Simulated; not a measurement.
Perturbing KScBP₂HO₉

Base: a refined structure from the COD, its atoms then relaxed with PBE in this cell.

```xyz
30
Lattice="5.2696 0.0000 0.0000 0.4810 8.2599 0.0000 1.4998 0.1743 8.2520" Properties=species:S:1:pos:R:3 pbc="T T T"
K     4.1266    2.6850    0.9731
K     3.1239    5.7492    7.2789
Sc    2.7631    1.7628    6.6093
Sc    4.4874    6.6714    1.6426
B     1.3471    2.2895    3.6308
B     5.9033    6.1447    4.6212
H     2.9094    1.0694    3.9344
H     4.3410    7.3648    4.3176
P     1.7525    4.7875    2.4786
P     5.4979    3.6466    5.7734
P     1.4395    0.5213    1.5824
P     5.8110    7.9129    6.6696
O     1.5618    3.5273    6.5244
O     5.6887    4.9069    1.7276
O     0.7021    1.3190    2.7328
O     6.5484    7.1152    5.5192
O     1.0214    7.6012    1.2322
O     6.2290    0.8330    7.0198
O     1.7147    5.5641    3.8379
O     5.5358    2.8701    4.4141
O     1.6130    1.4858    0.3872
O     5.6374    6.9483    7.8648
O     2.0777    3.2927    2.8023
O     5.1728    5.1414    5.4497
O     2.3517    1.6455    4.4926
O     4.8988    6.7887    3.7594
O     2.9338    5.2732    1.6438
O     4.3167    3.1610    6.6082
O     2.8350    0.0900    2.1011
O     4.4154    8.3441    6.1509
```

Sites (sets of like atoms) are named by element and the number of their first atom in this list.

Level of theory: DFT, PBE, plane waves and PAW, scalar-relativistic, 420 eV cutoff, Γ-centred 4×3×3 k-points, Fermi–Dirac smearing 0.02 eV.

Gradients in 10²¹ V/m², for some of the sites:

| site | atoms | V_zz base | η base | V_zz variant | η variant |
| --- | --- | --- | --- | --- | --- |
| K | 1, 2 | 0.98 | 0.86 | 0.95 | 0.51 |
| Sc | 3, 4 | 1.19 | 0.65 | -1.32 | 0.07 |
| B | 5, 6 | 0.29 | 0.40 | 0.35 | 0.63 |
| H | 7, 8 | 3.87 | 0.11 | 4.16 | 0.11 |
| P9 | 9, 10 | 2.39 | 0.95 | 2.27 | 0.88 |
| P11 | 11, 12 | 2.30 | 0.29 | 1.94 | 0.24 |
| O13 | 13, 14 | 8.56 | 0.24 | 8.33 | 0.24 |
| O15 | 15, 16 | 11.38 | 0.60 | 11.18 | 0.58 |
| O17 | 17, 18 | 9.14 | 0.19 | 9.80 | 0.17 |
| O19 | 19, 20 | 12.30 | 0.37 | 12.20 | 0.38 |
| O21 | 21, 22 | 8.87 | 0.11 | 8.90 | 0.10 |
| O23 | 23, 24 | 11.87 | 0.48 | 11.93 | 0.47 |
| O27 | 27, 28 | 9.04 | 0.25 | 9.43 | 0.23 |
| O29 | 29, 30 | 8.62 | 0.28 | 8.27 | 0.30 |

Question: Which change was made?
A. xy engineering shear strain of +3 %, ions at fixed fractional positions
B. volume scaled by 1.03, ions at fixed fractional positions
C. x stretched by 1 %, ions at fixed fractional positions
D. atom 28 (O) moved by 0.10 Å along (-0.050, 0.086, 0.011) Å

Answer: A. The largest change of V_zz along a kept axis is on O17, from 9.14 to 9.80. The whole tensor moves most on Sc, by 1.47 along its most changed direction. In per cent, |V_zz| changes by -3 on K, +8 on H, -16 to -5 on P, -4 to +7 on O (all sites that start above 0.5, bar those whose gradient vanishes or changes sign or whose main axis turns by over 40°). Where |V_zz| stays above 0.1 and the axes keep their order, η moves most on K, from 0.86 to 0.51. On Sc the largest principal value lies along another axis in the second run, so the two V_zz can't be compared directly. The table leaves out 1 of the 15 sites, with |V_zz| up to 12.82; their tensors move by 0.32 at most along any direction. The statements above cover all sites.

For the variant: The atoms aren't relaxed in the changed cell (largest force 1.0 eV/Å).

Cost: 5 timed runs behind this (inputs of 30 atoms) took 53 s to 5.1 min of wall time each (median 58 s), on one thread of Intel Xeon Platinum 8559C (Emerald Rapids). Launch command: `dft run input.yaml --threads 1 --pin off --max-ram 3072MiB --backend cpu --events-out ev --progress --plain --runs-dir out`. The hosts were shared, so the times are rough. The program was a development build.
